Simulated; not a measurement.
**Al₃Cu₂: a faulty run and its cure**

Someone meant to compute Al₃Cu₂ with r2SCAN, plane waves and PAW and wrote this input.

```yaml
crystal:
  lattice:
    - [7.7326709906, 0.0, 0.0]
    - [-3.8663354953, 6.696689517, 0.0]
    - [0.0, 0.0, 9.4349881042]
  atoms:
    - { symbol: Al, position: [0.0, 0.0, 0.0] }
    - { symbol: Al, position: [0.3333333333, 0.6666666667, 0.34992535] }
    - { symbol: Al, position: [0.6666666667, 0.3333333333, 0.65007465] }
    - { symbol: Cu, position: [0.3333333333, 0.6666666667, 0.83951213] }
    - { symbol: Cu, position: [0.6666666667, 0.3333333333, 0.16048787] }
basis:
  ecutwfc: 500
kpoints:
  mp_grid: { grid: [3, 3, 2] }
hamiltonian:
  xc: r2scan
scf:
  occupations: { method: gaussian, width: 0.1 }
  max_iter: 86
output:
  forces: true
  stress: true
  eigenvalues: true
```

Command:

```bash
dft run input.yaml --threads 1 --pin off --max-ram 2560MiB --backend cpu --events-out ev --progress --plain --runs-dir out
```

From the log (HF is the Harris–Foulkes energy, dr2 the density residual in eV):

```text
Pseudopotential: Cu, paw, valence charge 19, recommended cutoff 500 eV (meta_gga)
Crystal: 5 atoms, lattice volume = 488.575 Å³
Basis set: ecut = 500 eV, 12401 PW (Γ), exchange–correlation on 240×240×288 points (64 copies of the dense FFT grid, shifted against one another)
Bands: 29, of which v1, the nominal top of the filled ones, is band 24 counted from 1 (23 counted from 0)
Symmetry: 12 space group operations
Space group: P-3m1 (ITA 164), of the structure as read, at distance tolerance 7.9e-5 Å
k-points: 6 of 18
PAW frozen core: Al, regenerated for the run's functional (the file was generated under x = pbe(κ = 0.804, μ = 0.2195), c = pbe(β = 0.0667))
PAW frozen core: Cu, regenerated for the run's functional (the file was generated under x = pbe(κ = 0.804, μ = 0.2195), c = pbe(β = 0.0667))
Initial density: superposition of atomic densities, corrected by the library's trained network
SCF iter   1: HF=-14868.187036 eV  Δρ=1.31e-2  dr2=1.79e0  dr2_τ=5.81e-3
SCF iter   2: HF=-14881.468877 eV  Δρ=4.96e-1  dr2=1.33e3  dr2_τ=4.53e0  recentre
automatic band count: the SCF goes on with 34 bands, as 29 were too few: the levels above may hold too much charge
SCF iter   3: HF=-14868.196008 eV  Δρ=1.30e-2  dr2=1.73e0  dr2_τ=2.68e-2
SCF iter   4: HF=-14868.123457 eV  Δρ=1.18e-2  dr2=1.44e0  dr2_τ=1.93e-3
   ...
SCF iter  12: HF=-14867.824074 eV  Δρ=1.03e-5  dr2=3.67e-6  dr2_τ=2.84e-9
SCF iter  13: HF=-14867.824074 eV  Δρ=5.55e-6  dr2=7.82e-7  dr2_τ=6.56e-10
SCF iter  14: F=-14867.824074 eV  HF=-14867.824074 eV  Δρ=1.28e-6  dr2=2.64e-8  dr2_τ=7.77e-11
SCF 1 converged in 14 iterations: F = -14867.824074 eV  dr2 = 2.64e-8
SCF converged after 14 iterations
Free energy (F): -14867.824074 eV
E sigma→0 (E₀):  -14867.798248 eV
Entropy (-TS):   -0.051652 eV (-10.330 meV/atom)
Fermi energy:    -1.137790 eV
--- Forces (eV/Å), atoms counted from 1 ---
  atom   1  Al    -0.00000000    -0.00000000     0.00000000
  atom   2  Al     0.00000000    -0.00000000    -0.06835316
  atom   3  Al     0.00000000     0.00000000     0.06835316
  atom   4  Cu    -0.00000000    -0.00000000    -0.12495109
  atom   5  Cu     0.00000000     0.00000000     0.12495109
--- Stress (GPa, compression-positive) ---
       -1.695071       0.000000      -0.000000
        0.000000      -1.695071      -0.000000
       -0.000000      -0.000000      -1.751880
  P = ⅓ Tr σ = -1.7140 GPa (-17.140 kbar)
```

Question: The run finished without an error. What is wrong all the same?

Answer: The fault is lattice vectors in bohr read as angstrom. Every length is 1.89 times too long, so the atoms are nearly free. The cure is the vectors in angstrom.

Mended input, as a difference (which also takes the mesh and iteration limit of the reference run):

```diff
 crystal:
   lattice:
-    - [7.7326709906, 0.0, 0.0]
-    - [-3.8663354953, 6.696689517, 0.0]
-    - [0.0, 0.0, 9.4349881042]
+    - [4.0919516368, 0.0, 0.0]
+    - [-2.0459758184, 3.5437340685, 0.0]
+    - [0.0, 0.0, 4.9927787]
 kpoints:
-  mp_grid: { grid: [3, 3, 2] }
+  mp_grid: { grid: [12, 12, 8] }
 scf:
-  max_iter: 86
```

With the mended input the run converges and gives a pressure of 0.50 GPa, no gap. The faulty run's energy lay 3.37 eV per atom higher.

The mended run took 80 s on 1 thread of Intel(R) Xeon(R) Processor @ 2.50GHz (Skylake/Cascade Lake), with other jobs on the host, peak memory 0.69 GiB.